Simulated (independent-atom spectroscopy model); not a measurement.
**Microprobe k-ratios of BaClF**

Material: BaClF, density 4.508 g/cm³ (from a cell in the Crystallography Open Database). Simulated microprobe data: single-scattering Monte Carlo (8000 tracks, Dirac elastic cross sections, Joy-Luo stopping), k-ratios against notional pure-element standards, absorption on the way out, no fluorescence or Coster-Kronig feeding. H to Be give no line. Absorption of lines under 1 keV comes from tables that are poor there, so their k-ratios are uncertain by tens of per cent; lines near an edge of the matrix are ill-defined too.

Input settings:

```yaml
task: "epma"
elements: ["Ba", "Cl", "F"]
counts: [1, 1, 1]
density: 4.508   # g/cm^3
beam_energy: 10.0   # keV
take_off_angle: 40   # deg
```

Beam 10 keV at normal incidence, take-off angle 40°.

```tsv
line	mass share (%)	k-ratio	k / mass fraction	escaping fraction	mean depth (nm)
Ba Lα	71.6	0.628	0.88	0.97	150
Cl Kα	18.5	0.202	1.09	0.89	180
F Kα	9.9	0.0916	0.92	0.62	220
```

Run: 0.56 s of CPU time on 1 thread of Intel(R) Xeon(R) Processor @ 2.60GHz (shared host), peak memory 0.87 GiB. The time includes the standards where they had not yet been cached.
